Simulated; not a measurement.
# RbCaH₃, one cell by several methods

```
CELL_PARAMETERS angstrom
4.54700 0.00000 0.00000
0.00000 4.54700 0.00000
0.00000 0.00000 4.54700
ATOMIC_POSITIONS crystal
Rb 0.00000 0.00000 0.00000
Ca 0.50000 0.50000 0.50000
H 0.00000 0.50000 0.50000
H 0.50000 0.00000 0.50000
H 0.50000 0.50000 0.00000
```

Atom numbers follow the list: Rb1, Ca2, H3, H4, H5.

The cell is COD entry 1538967, as deposited and not checked against the literature; nothing was relaxed.

Methods: DFT, PBE, PAW with the program's default frozen-core files, scalar-relativistic; DFT, PBE, all-electron PAW with datasets made for the crystal, scalar-relativistic; DFT, PBE, all-electron LAPW, scalar-relativistic.

For PAW: a Γ-centred 5×5×5 k mesh, Fermi–Dirac smearing of 0.02 eV, cutoff 420 eV, no spin polarisation. The crystal-made all-electron datasets (AE datasets) take a cutoff of 220 eV at this cell. LAPW targets a basis error of 1 meV/atom. The runs share mesh, smearing and spin set-up. Plane-wave (PAW) pressures include the program's estimate of the Pulay term.

Stress and pressure are positive in compression.

Spin–orbit coupling is left out, which moves gradients at and beside heavy atoms by some per cent and at worst by a factor of two.

Levels count from the top of the valence band.

| quantity | PAW | AE datasets | LAPW |
| --- | --- | --- | --- |
| pressure (GPa) | -0.12 | -0.12 | -0.12 |
| band gap (eV) | 3.281 | 3.281 | 3.281 |
| highest filled level at Γ (eV) | -0.344 | -0.344 | -0.344 |
| lowest empty level at Γ (eV) | 6.197 | 6.197 | 6.197 |
| highest filled level at R (eV) | -0.182 | -0.182 | -0.182 |
| lowest empty level at R (eV) | 4.532 | 4.532 | 4.532 |
| highest filled level at M (eV) | 0.000 | 0.000 | 0.000 |
| lowest empty level at M (eV) | 3.281 | 3.281 | 3.281 |
| field gradient Vzz at H3 (10²¹ V/m²) | 0.39 | 0.39 | – |

Run times: 3 timed runs behind this (inputs of 5 atoms) took 5.6 to 11 s of wall time each, on 2 threads (processor not recorded). The program was a development build.
